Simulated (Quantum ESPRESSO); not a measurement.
The system is LiO.

```
CELL_PARAMETERS angstrom
2.53812 0.00000 0.00000
0.00000 2.53812 0.00000
0.00000 0.00000 2.53812
ATOMIC_POSITIONS crystal
O 0.00000 0.00000 0.00000
Li 0.50000 0.50000 0.50000
```

The cell comes from a database or a generator and needn't be the stable form of this composition.

| Quantity | Value |
| --- | --- |
| Program | Quantum ESPRESSO 7.5 |
| Task | single point |
| Functional | PBE |
| Potentials or basis | SSSP 1.3 efficiency PBE |
| Cutoff | 748 eV |
| Density cutoff | 5987 eV |
| k mesh | 10 × 10 × 10 |
| Occupations | fermi-dirac, width 0.05 eV |
| Spin | no spin polarisation |

On this cell: pressure -4.5 GPa; largest force zero by symmetry; band gap on the k mesh none (metal or under the smearing width).

The same run follows on a disturbed copy (atoms moved at random, drawn with an rms of 0.05 Å):

```
CELL_PARAMETERS angstrom
2.53812 0.00000 0.00000
0.00000 2.53812 0.00000
0.00000 0.00000 2.53812
ATOMIC_POSITIONS crystal
O 0.99452 0.00908 0.99971
Li 0.48069 0.49336 0.50231
```

What changes?

The energy (extrapolated to zero smearing) moves by +0.8 meV/atom; pressure -4.4 GPa; largest force 0.062 eV/Å; band gap on the k mesh none (metal or under the smearing width).

Forces on the atoms (eV/Å):
```
O   -0.041 -0.046  0.008
Li   0.041  0.046 -0.008
```

Stress tensor (GPa, compression positive):
```
-4.40  0.10 -0.02
 0.10 -4.42 -0.02
-0.02 -0.02 -4.34
```

Caveats: an odd number of electrons without spin polarisation forces a metal; a magnetic or distorted state may lie lower.

Of two timed runs behind this (PBE single point; inputs of 2 atoms), the shorter took 4.9 s of wall time and the longer 35 s, on one thread of Arm Neoverse V2. Launch command: `OMP_NUM_THREADS=1 pw.x -in pw.in > pw.out`. The hosts were shared with other jobs, which can slow a run.
